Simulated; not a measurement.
GaAs: moving As off its site

GaAs, F-43m, a = 5.654 Å (as given, not relaxed at this level: 3.3 GPa). The program: PBE, PAW, 420 eV, Γ-centred 10×10×10 mesh on 2 atoms, Gaussian smearing 0.05 eV; no spin polarisation.

```
Ga As
1.0
     0.00000    2.82685    2.82685
     2.82685    0.00000    2.82685
     2.82685    2.82685    0.00000
Ga As
1 1
Direct
  0.00000 0.00000 0.00000
  0.75000 0.75000 0.75000
```

Atom 2 (As) moves by x along the unit vector (0.577, -0.577, -0.577), with its periodic images; all else is held. y is the free energy of the cell over the start, F the force along the path summed over the moved atoms.

| x (Å) | y (meV) | F (eV/Å) |
| --- | --- | --- |
| -0.200 | 150.6 | 1.32 |
| -0.150 | ? | ? |
| -0.100 | 42.4 | 0.80 |
| -0.050 | 11.2 | 0.44 |
| 0.000 | 0.0 | 0.00 |
| 0.050 | 12.5 | -0.51 |
| 0.100 | 52.8 | -1.11 |
| 0.150 | 125.2 | -1.80 |
| 0.175 | 175.0 | -2.19 |
| 0.200 | 234.8 | -2.60 |

Task: Fit y = c2 x² + c3 x³ + c4 x⁴ to the energies of the other rows, give the force constant, and predict energy and force of the missing row.

Result: Least squares on the rows shown. y = 4730.7 x² + 5256.8 x³ + 2153.5 x⁴. The force constant is 2 c2 = 9.46 eV/Å², for the cell as given, at 3.3 GPa (for all images moving together, not for a lone atom). With two atoms in a cubic cell this is the optical mode at Γ without the LO field: ω = 521.5 √(2 c2/μ) = 267 cm⁻¹ for μ = 36.11 u. The force −dy/dx at the missing row is 1.09 eV/Å (computed 1.09). At x = -0.150 the fit asked for gives 89.8 meV. The run gave 90.0 meV, so the fit is 0.2 meV too low, a small miss on the scale of the series.

Time and hardware: 10 of the runs behind this (PBE single point; inputs of 2 atoms) took 4.1 to 9.7 s of wall time each (median 6.8 s), on one thread of Arm Neoverse V1 or Intel Xeon Platinum 8259CL (Skylake/Cascade Lake). Launch command: `dft run input.yaml --threads 1 --pin off --max-ram 2560MiB --backend cpu --events-out ev --progress --plain --runs-dir out`. The hosts were shared with other jobs. The program was a development build.
